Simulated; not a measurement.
Input of a run:

The input input.yaml:

```yaml
crystal:
  lattice:
    - [2.783046805, 0.0, 0.0]
    - [-1.3915234025, 2.4101892331, 0.0]
    - [0.0, 0.0, 4.79510668]
  atoms:
    - { symbol: Pt, position: [0.6666666667, 0.3333333333, 0.0] }
    - { symbol: Ag, position: [0.0, 0.0, 0.5] }
hamiltonian:
  xc: hse06
  pseudopotentials: { kind: paw }
kpoints:
  mp_grid: { grid: [6, 6, 3] }
  band_path:
    path:
      - [[0.0, 0.0, 0.0], [0.5, 0.0, 0.0], [0.3333333333, 0.3333333333, 0.0], [0.0, 0.0, 0.0], [0.0, 0.0, 0.5], [0.5, 0.0, 0.5], [0.3333333333, 0.3333333333, 0.5], [0.0, 0.0, 0.5]]
      - [[0.5, 0.0, 0.5], [0.5, 0.0, 0.0]]
      - [[0.3333333333, 0.3333333333, 0.0], [0.3333333333, 0.3333333333, 0.5]]
    npoints: 4
scf:
  occupations: { method: fermi_dirac, width: 0.05 }
  n_extra_bands: 6
output:
  forces: true
  stress: true
  eigenvalues: true
  fatbands: false
```

Potentials or basis: built-in PAW.

The run is started by

```bash
$ dft run input.yaml --threads 2 --pin off --max-ram 5632MiB --backend cpu --events-out ev --progress --plain --runs-dir out
```

(1) Predict the pressure.

(2) Predict the band gap on the k mesh.

Results:

(1) -0.3 GPa.

(2) none (metal or under the smearing width).

Caveat: the k mesh is coarse (spacing up to 0.44 Å⁻¹), so the values aren't converged, least of all with exact exchange; spin-orbit coupling is left out, which moves the levels of the heavy elements; the PAW data sets come from PBE, with cores solved anew for the run's functional, which leaves a small shift of forces and pressure; the thresholds are loose for stress.

Cost: a run of the HSE06 band structure behind this (2 atoms in its input) took 94 s (wall time) on 2 threads of Arm Neoverse V1, with a peak memory of 0.82 GiB. The host was shared, and the program was a development build.
